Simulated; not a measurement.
## Li6Ti2O7: O-17 NMR of the central transition

Cell: a Materials Project structure (computed, not necessarily an observed phase), taken as it stands.

Space group P4_2nm (No. 102); a = 10.0888, c = 2.9632 Å.

| site | Wyckoff | site symmetry | x | y | z |
| --- | --- | --- | --- | --- | --- |
| Li1 | 8d | 1 | 0.3002 | 0.1079 | 0.0318 |
| Li2 | 4c | ..m | 0.0851 | 0.0851 | 0.5353 |
| Ti | 4c | ..m | 0.8471 | 0.1529 | 0.0481 |
| O17 | 2a | 2.mm | 0.0000 | 0.0000 | 0.0352 |
| O18 | 8d | 1 | 0.7555 | 0.0532 | 0.5301 |
| O20 | 4c | ..m | 0.2183 | 0.2183 | 0.5318 |

One atom of each set is listed.

The numbers come from a DFT calculation (PBE, plane waves and PAW, scalar-relativistic, 420 eV cutoff, Γ-centred 3×3×8 k-points, Fermi–Dirac smearing 0.02 eV).

O-17 has I = 5/2 and Q = -25.58 mb (Pyykkö 2018); at 9.4 T its Larmor frequency is ν₀ = 54.3 MHz. Only the quadrupole interaction is simulated: positions count from each site's isotropic chemical shift, and J coupling is left out, as are shift anisotropy and dipolar coupling, which fast spinning averages.

Task: What does the O-17 spectrum (fast magic-angle spinning) show for each site?

Result: 

```
site                               first shell  C_Q (MHz)     η  P_Q (MHz)  δ_QIS (ppm)  breadth (kHz)
 O17            4 Li at 1.92 Å, 2 Ti at 2.18 Å      -1.85  0.86       2.06        -8.65           1.06
 O18  2 Ti at 1.98–2.05 Å, 4 Li at 2.10–2.27 Å       1.51  0.29       1.53        -4.78          0.594
 O20       1 Ti at 1.84 Å, 5 Li at 1.90–2.03 Å      0.172  0.18      0.173      -0.0612        0.00747
```

δ_QIS = −(ν_Q²/30ν₀²)[I(I+1) − 3/4](1 + η²/3) × 10⁶ ppm with ν_Q = 3|C_Q|/[2I(2I−1)]; it falls as 1/B₀² in ppm, and the breadth as 1/B₀ in kHz.

At O20 V_zz points along its one bond to Ti (within 8°).

The largest force is 0.3 eV/Å, so the atoms aren't at the calculated equilibrium and relaxing them would move these values.

Hardware: 1 thread of AMD EPYC 7R13 Processor (Zen 3) (x86_64; 16 cores open to the job, memory cap 2.5 GiB, no GPU), a shared host with a load of 0.3 a core. Wall time 69 s, CPU time 68 s, peak memory 0.89 GiB.
